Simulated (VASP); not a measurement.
# WO3 (P6/mmm) in VASP: reference runs, part 2 of 2

VASP 6.6.1. Earlier steps stand in the parts before.

## 3. Single point, PBE (atoms moved at random, drawn with an rms of 0.05 Å)

Contents of INCAR:

```
PREC     = Accurate       # precision mode
ENCUT    = 520            # plane-wave cutoff, eV
EDIFF    = 1E-7           # SCF threshold, eV
ISMEAR   = -1             # smearing method
SIGMA    = 0.05           # smearing width, eV
LREAL    = F              # projectors in reciprocal space
LASPH    = T              # aspherical terms in the spheres
NELM     = 100            # most SCF steps
ALGO     = Normal         # electronic algorithm
ISIF     = 2              # what is computed and relaxed
LWAVE    = F              # write WAVECAR
LCHARG   = T              # write CHGCAR
GGA      = PE             # functional
LELF     = T              # ELF
LVHAR    = T            
NBANDS   = 60             # bands
```

Contents of KPOINTS:

```
regular mesh
0
Gamma
  4 4 7
```

Contents of POSCAR:

```
WO3
1.0
    7.2980000000      0.0000000000      0.0000000000
   -3.6490000000      6.3202533968      0.0000000000
    0.0000000000      0.0000000000      3.8990000000
W O
3 9
Direct
   -0.0055350000      0.4970010000      0.0019350000
    0.4997080000      0.4940460000      0.0024970000
    0.4989690000     -0.0046010000      0.0037250000
    0.4209900000      0.2078760000     -0.0030050000
    0.2106320000      0.7844840000      0.0000020000
    0.7925530000      0.5776890000      0.0074760000
    0.5734370000      0.7948320000      0.0014460000
    0.7898680000      0.2128660000      0.0112070000
    0.2117860000      0.4219300000     -0.0048130000
   -0.0018030000      0.4994700000      0.4995940000
    0.5088660000      0.5069170000      0.4981280000
    0.5074980000      0.0038700000      0.5052660000
```

Potentials or basis: VASP PAW PBE potentials, release 64 (W_sv, O).

The run is started by

```sh
$ cat potpaw_PBE.64/W_sv/POTCAR potpaw_PBE.64/O/POTCAR > POTCAR
$ mpirun -np 1 vasp_std > vasp.out
```

OUTCAR:

```text
PREC = Accurate
   ENCUT = 520
   EDIFF = 1E-7
   ISMEAR = -1
   LREAL = F
   LASPH = T
   NELM = 100
   ISIF = 2
   GGA = PE

 ion  position               nearest neighbor table
   1  0.994  0.497  0.002-   6 1.84   8 1.85   5 1.89   9 1.92  10 1.94  10 1.96
   2  0.500  0.494  0.002-   4 1.87   9 1.89   6 1.91  11 1.93  11 1.97   7 1.98
   3  0.499  0.995  0.004-   7 1.80   5 1.89   4 1.90   8 1.91  12 1.94  12 1.96
   4  0.421  0.208  0.997-   2 1.87   3 1.90
   5  0.211  0.784  0.000-   3 1.89   1 1.89
   6  0.793  0.578  0.007-   1 1.84   2 1.91
   7  0.573  0.795  0.001-   3 1.80   2 1.98
   8  0.790  0.213  0.011-   1 1.85   3 1.91
   9  0.212  0.422  0.995-   2 1.89   1 1.92
  10  0.998  0.499  0.500-   1 1.94   1 1.96
  11  0.509  0.507  0.498-   2 1.93   2 1.97
  12  0.507  0.004  0.505-   3 1.94   3 1.96

  LATTYP: Found a hexagonal cell.
 ALAT       =     7.2980000000
 C/A-ratio  =     0.5342559605

  Lattice vectors:

 A1 = (   7.2980000000,   0.0000000000,   0.0000000000)
[... 209 lines left out ...]
      4     -38.4255      2.00000
      5     -38.4089      2.00000
      6     -38.3087      2.00000
[... 1501 lines left out ...]
     59       7.9173      0.00000
     60       8.2304      0.00000

 [... further k-points ...]

------------------------ aborting loop because EDIFF is reached ----------------------------------------

  FORCE on cell =-STRESS in cart. coord.  units (eV):
  Direction    XX          YY          ZZ          XY          YZ          ZX
  --------------------------------------------------------------------------------------
  -------------------------------------------------------------------------------------
  Total       13.8955328     12.4712395     -8.6929325     -2.5189038     -0.1315183     -0.1694550
  in kB      123.7924624    111.1037241    -77.4435597    -22.4403990     -1.1716697     -1.5096399
  external PRESSURE =      52.4842089 kB  Pullay stress =       0.0000000 kB

 VOLUME and BASIS-vectors are now :
 -----------------------------------------------------------------------------
  energy-cutoff  :      520.00
  volume of cell :      179.84
      direct lattice vectors                 reciprocal lattice vectors
     7.298000000  0.000000000  0.000000000     0.137023842  0.079110752  0.000000000
    -3.649000000  6.320253397  0.000000000     0.000000000  0.158221504  0.000000000
     0.000000000  0.000000000  3.899000000     0.000000000  0.000000000  0.256476019

 POSITION                                       TOTAL-FORCE (eV/Angst)
 -----------------------------------------------------------------------------------
      5.44405      3.14117      0.00754         1.107578     -0.083554      0.012556
      1.84410      3.12250      0.00974        -1.006434     -0.054424      0.191378
      0.00926      6.29117      0.01452        -0.233972     -0.086231      0.030309
      2.31385      1.31383      3.88728        -0.790544      1.312709      0.038505
     -1.32539      4.95814      0.00001         0.090275      0.653337      0.082535
      3.67606      3.65114      0.02915        -1.389341      0.375956     -0.224833
      1.28460      5.02354      0.00564         1.687337     -2.007550     -0.031236
      4.98771      1.34537      0.04370        -0.039034     -0.321107     -0.158245
      0.00599      2.66670      3.88023         0.875103      0.210741      0.050158
      5.46228      3.15678      1.94792         0.082577     -0.013658      0.176266
      1.86396      3.20384      1.94220        -0.016531     -0.075585     -0.030784
      3.68960      0.02446      1.97003        -0.367014      0.089365     -0.136610
 -----------------------------------------------------------------------------------
    total drift:                               -0.000188      0.001690     -0.000686

  FREE ENERGIE OF THE ION-ELECTRON SYSTEM (eV)
  ---------------------------------------------------
  free  energy   TOTEN  =      -108.5086759709 eV

  energy  without entropy=     -108.5085286922  energy(sigma->0) =     -108.50860233
```

Wall time 13 min (1 thread of Intel Xeon Platinum 8259CL at 2.50GHz (Skylake/Cascade Lake), shared host); peak memory 0.56 GiB.

What came out:

```yaml
Free_energy: -108.5087 eV
Pressure: 5.2 GPa
Largest_force: 2.623 eV/Å
Band_gap_on_the_k_mesh: 0.65 eV, indirect (least direct gap 1.49 eV)
```

Forces on the atoms (eV/Å):
```
W    1.108 -0.084  0.013
W   -1.006 -0.054  0.191
W   -0.234 -0.086  0.030
O   -0.791  1.313  0.039
O    0.090  0.653  0.083
O   -1.389  0.376 -0.225
O    1.687 -2.008 -0.031
O   -0.039 -0.321 -0.158
O    0.875  0.211  0.050
O    0.083 -0.014  0.176
O   -0.017 -0.076 -0.031
O   -0.367  0.089 -0.137
```

Stress tensor (GPa, compression positive):
```
12.38 -2.24 -0.15
-2.24 11.11 -0.12
-0.15 -0.12 -7.74
```

Caveat: spin-orbit coupling is left out, which moves the levels of the heavy elements; an odd mesh through Γ misses points on the zone boundary, where band edges often lie.
